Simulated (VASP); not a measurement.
# ZrRu: equation of state with PBE

Crystal: ZrRu.

```
Ru Zr
1.0
     3.25300    0.00000    0.00000
     0.00000    3.25300    0.00000
     0.00000    0.00000    3.25300
Ru Zr
1 1
Cartesian
  0.0000 0.0000 0.0000
  1.6265 1.6265 1.6265
```

```
Program             : VASP 6.6.1
Task                : equation of state
Functional          : PBE
Potentials or basis : VASP PAW PBE potentials, release 64 (Ru_pv, Zr_sv)
Cutoff              : 520 eV
k mesh              : 8 × 8 × 8
Occupations         : fermi-dirac, width 0.05 eV
Spin                : no spin polarisation
```

```json
{
 "Equilibrium volume": "17.46 Å³/atom",
 "Bulk modulus": "181 GPa",
 "Pressure derivative of the bulk modulus": "4.4"
}
```

Energy against volume, from the lowest point:
```
volume (Å³/atom)  energy (meV/atom)
          16.179              60.60
          16.523              31.05
          16.867              11.77
          17.212               1.73
          17.556               0.00
          17.900               5.74
          18.244              18.17
```

All runs of the series together: 3.3 min on 1 thread of AMD EPYC 7R13 Processor (Zen 3), with other jobs on the host.

PBE usually gives volumes a little too large and moduli too small. Zero-point motion and thermal expansion aren't in these numbers.
